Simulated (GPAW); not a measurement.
Crystal: AlAs.

```xyz
2
Lattice="0.0000 2.8304 2.8304 2.8304 0.0000 2.8304 2.8304 2.8304 0.0000" Properties=species:S:1:pos:R:3 pbc="T T T"
As    4.2456    4.2456    4.2456
Al    0.0000    0.0000    0.0000
```

Base run:

```yaml
Program: GPAW 26.7.0
Functional: PBEsol
Potentials_or_basis: PAW data sets generated in the run's folder for this functional
Cutoff: 400 eV
Basis: pw
k_mesh: 7 × 7 × 7
Occupations: fermi-dirac, width 0.001 eV
Spin: no spin polarisation
```

Its results: band gap on the k mesh 1.43 eV, indirect (least direct gap 1.98 eV); electronic dielectric tensor (diagonal) 8.78.

**Question.** The run is repeated on the same cell with these changes: functional from PBEsol to AM05. What comes out?

**Answer.** Band gap on the k mesh 1.50 eV, indirect (least direct gap 2.03 eV); electronic dielectric tensor (diagonal) 8.61.

Caveats: the long-wavelength limit can be off by a per cent or two.

A k mesh can miss the band edges.

Time and hardware: two timed runs behind this (inputs of 2 atoms) took 1.7 min of wall time each, on one thread of Arm Neoverse V1. The hosts were shared with other jobs.
